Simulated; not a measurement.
# YNiC2 (Amm2): equation of state

An exercise on one series of results from a longer session: the logs are not shown, and one member is left open.

Computed with an electronic-structure code (DFT PBE, scalar-relativistic, plane waves, PAW, unless a step's input says otherwise).

## The system as given

The structure is orthorhombic, space group Amm2 (No. 38). Conventional cell: a = 3.611 Å, b = 4.517 Å, c = 6.003 Å, α = 90.00°, β = 90.00°, γ = 90.00°. Y (site symmetry mm2) is surrounded by 8 C at 2.64 to 2.68 Å and 6 Ni at 2.95 to 2.97 Å. Ni (site symmetry mm2) is surrounded by 4 C at 1.94 to 1.99 Å. Around C (site symmetry m) lie 1 C at 1.37 Å and 2 Ni at 1.94 to 1.99 Å.

Structure file:

```cif
data_structure
_symmetry_space_group_name_H-M 'Amm2'
_symmetry_Int_Tables_number 38
_cell_length_a 3.6107
_cell_length_b 4.5173
_cell_length_c 6.0028
_cell_angle_alpha 90.000
_cell_angle_beta 90.000
_cell_angle_gamma 90.000
_cell_volume 97.91
loop_
_atom_site_label
_atom_site_type_symbol
_atom_site_symmetry_multiplicity
_atom_site_Wyckoff_symbol
_atom_site_fract_x
_atom_site_fract_y
_atom_site_fract_z
_atom_site_occupancy
Y1 Y 2 a 0.00000 0.50000 0.50313 1
Ni1 Ni 2 b 0.50000 0.50000 0.11424 1
C1 C 4 e 0.50000 0.65183 0.80281 1
```

An earlier run at PBE left this cell at 12.239 Å³/atom and 0.01 GPa (12×12×12 mesh).

Volume factors to run: 0.980, 1.020, 0.960, 1.040.

The first run:

input.yaml reads:

```yaml
crystal:
  lattice:
    - [3.5864235104, 0.0, 0.0]
    - [0.0, 2.2434793497, 2.981272112]
    - [0.0, -2.2434793497, 2.981272112]
  atoms:
    - { symbol: "Y", position: [0.0, 0.0031344028, 0.0031344028] }
    - { symbol: Ni, position: [0.5, 0.6142375405, 0.6142375405] }
    - { symbol: C, position: [0.5, 0.4546391423, 0.1509889144] }
    - { symbol: C, position: [0.5, 0.1509889144, 0.4546391423] }
basis:
  ecutwfc: 420
  ecutrho_ratio: 4
kpoints:
  mp_grid: { grid: [12, 12, 12] }
hamiltonian:
  xc: pbe
scf:
  occupations: { method: gaussian, width: 0.05 }
output:
  forces: true
  stress: true
  eigenvalues: true
relax:
  f_tol: 0.01
  max_steps: 40
  cell: { stress_tol: 0.1, fix: [volume] }
```

Command:

```sh
$ dft run input.yaml --threads 2 --pin off --max-ram 5120MiB --backend cpu --events-out ev --progress --plain --runs-dir out
```

Steps of the session up to this table: Volume × 0.980; Scaling the volume by 1.020; At 0.960 of the relaxed volume; At 1.040 of the relaxed volume.

One table of the session follows, with a row left open; its other results are not shown here.

It belongs to the step «Energy and pressure against volume». 

```
volume (Å³/atom)  energy (meV/atom)  pressure (GPa)
          11.749               9.58            6.52
          11.994                  ?               ?
          12.239               0.00            0.01
          12.483               2.14           -2.75
          12.728               8.27           -5.23
```

Estimate the missing values for volume (Å³/atom) = 11.994.

Worked estimate for «energy (meV/atom)». A straight line through the neighbours (11.749, 9.58) and (12.239, 0.00) gives 9.58 + (0.00 − 9.58) × (11.994 − 11.749) / (12.239 − 11.749) = 4.79; a parabola fitted to 3 rows on both sides gives 2.47.

The run gave: energy (meV/atom): 2.32; pressure (GPa): 3.09. In «energy (meV/atom)» the line misses by +2.47 and the parabola by +0.15.

Wall-clock times with 4 atoms in the input, where recorded: PBE single point, 6.9 min; PBE fixed-volume relaxation (4 runs), 6.7 to 7.4 min each. They ran on 2 threads of Intel Xeon at 2.5 GHz (Skylake/Cascade Lake). This isn't a like-for-like benchmark. The hosts were shared, so the times are rough. The program was a development build.
